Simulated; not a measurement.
# CuSe₂ squeezed and stretched

A database entry relaxed whole under r2SCAN (Pnnm):

```xyz
6
Lattice="5.0281 0.0000 0.0000 0.0000 6.1811 0.0000 0.0000 0.0000 3.7783" Properties=species:S:1:pos:R:3 pbc="T T T"
Cu    0.0000    0.0000    0.0000
Cu    2.5141    3.0905    1.8892
Se    4.0948    3.7951    0.0000
Se    0.9333    2.3859    0.0000
Se    1.5808    5.4765    1.8892
Se    3.4473    0.7046    1.8892
```

The cell was scaled uniformly, its shape held, and the atoms relaxed at each volume with plane-wave PAW DFT (r2SCAN, 500 eV, 7×6×9 Γ-centred mesh, fermi-dirac occupations of width 0.100 eV; no spin, no spin-orbit coupling). One row is withheld.

| volume (Å³/atom) | energy over the lowest (meV/atom) | pressure (GPa) |
| --- | --- | --- |
| 18.397 | 18.1 | 5.34 |
| 18.788 | 7.6 | 3.35 |
| 19.180 | 1.8 | 1.58 |
| 19.571 | 0.0 | 0.01 |
| 19.963 | 1.8 | -1.37 |
| 20.354 | ? | ? |
| 20.745 | 14.6 | -3.68 |

Q: Fit the pressures of the other rows to the third-order Birch-Murnaghan form.

A: With f = [(V₀/V)^(2/3) − 1]/2 and P = 3B₀f(1 + 2f)^(5/2)[1 + 3(B₀′ − 4)f/2], least squares gives V₀ = 19.58 Å³ an atom, B₀ = 73.5 GPa and B₀′ = 5.1; the rows miss the fit by less than 0.01 GPa. The slope of the energies differs from these pressures by 0.06 GPa, since they are taken to zero smearing while pressures follow the free energy.

Q: What does the withheld row hold?

A: The fit gives -2.60 GPa at 20.354 Å³; the run gave -2.60 GPa and 6.8 meV an atom.

Caveats: the shape of the cell was held, so B₀ is an upper bound where the axes differ in stiffness; 0 K, fixed nuclei; the symmetry was kept, and this need not be the phase that is stable at 0 K; one mesh for all volumes; pressure is positive in compression.

Timing: 8 timed runs behind this (inputs of 6 atoms) took 46 to 78 s of wall time each (median 63 s), on 2 threads of AMD EPYC 9R45 (Zen 5). Launch command: `dft run input.yaml --threads 2 --pin off --max-ram 5632MiB --backend cpu --events-out ev --progress --plain --runs-dir out`. The hosts were shared with other jobs. The program was a development build.
